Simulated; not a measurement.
CdI2:

```
I Cd
1.0
     4.24400    0.00000    0.00000
    -2.12200    3.67541    0.00000
     0.00000    0.00000    6.85900
I Cd
2 1
Cartesian
  2.1220 1.2251 5.1497
  0.0000 2.4503 1.7093
  0.0000 0.0000 0.0000
```

Base run:

| Item | Value |
| --- | --- |
| Program | unnamed code |
| Functional | PBE |
| Potentials or basis | built-in PAW |
| Cutoff | 420 eV (not typed: the program's choice for these potentials) |
| k mesh | 7 × 7 × 4 |
| Occupations | gaussian, width 0.05 eV |
| Spin | no spin polarisation |

Its results: band gap on the k mesh 2.42 eV, indirect (least direct gap 2.63 eV); pressure 1.9 GPa; largest force 0.122 eV/Å.

Task: The run is repeated on the same cell with these changes: functional from PBE to PBEsol. What comes out?

Result: Band gap on the k mesh 2.34 eV, indirect (least direct gap 2.51 eV); pressure -0.4 GPa; largest force 0.095 eV/Å.

PBEsol binds more tightly than PBE, so the same cell stands under less pressure.

Caveats: odd divisions of the mesh miss points on the zone boundary, where band edges often lie, so the gap on the mesh can be too wide; spin-orbit coupling is left out, which moves the levels of the heavy elements; this functional lacks dispersion, which binds the layers, so the pressure and a relaxed spacing across them are unreliable; the PAW data sets come from PBE, with cores solved anew for the run's functional, which leaves a small shift of forces and pressure (some runs).

A k mesh can miss the band edges.

Wall times with 3 atoms in the input: PBEsol single point, 1.4 s; PBE single point, 1.5 s. They ran on 2 threads of Intel Xeon 6975P-C (Granite Rapids). Launch command: `dft run input.yaml --threads 2 --pin off --max-ram 5632MiB --backend cpu --events-out ev --progress --plain --runs-dir out`. This isn't a like-for-like benchmark. The hosts were shared, and the program was a development build.
